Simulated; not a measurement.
HfSeS, a slab with vacuum:

```
S Hf Se
1.0
     3.70204    0.00000    0.00000
    -1.85102    3.20606    0.00000
     0.00000    0.00000   24.25566
S Hf Se
2 2 2
Direct
  0.33333 0.66667 0.30921
  0.33333 0.66667 0.56825
  0.66667 0.33333 0.36586
  0.66667 0.33333 0.62490
  0.00000 0.00000 0.43175
  0.00000 0.00000 0.69079
```

Base run:

* Program: an electronic-structure code
* Functional: LDA
* Potentials or basis: all-electron LAPW, scalar-relativistic
* Cutoff: 256 eV (chosen from the basis error)
* Basis error allowed: 0.002 eV/atom
* k mesh: 8 × 8 × 1
* Occupations: fermi-dirac, width 0.05 eV
* Spin: no spin polarisation

Its results: band gap on the k mesh 0.70 eV, indirect (least direct gap 1.46 eV); largest force 0.333 eV/Å.

The run is repeated on the same cell with these changes: functional from LDA to PBEsol. What comes out?

Band gap on the k mesh 0.76 eV, indirect (least direct gap 1.54 eV); largest force 0.079 eV/Å.

Caveats: spin-orbit coupling is left out, which moves the levels of the heavy elements.

A k mesh can miss the band edges.

Wall time of the runs with 6 atoms in the input: LDA single point, 36 s; PBEsol single point, 37 s. They ran on 8 threads of Intel Xeon at 2.5 GHz (Skylake/Cascade Lake). Each time covers all that its run computed. The hosts were shared, so the times are rough. The program was a development build.
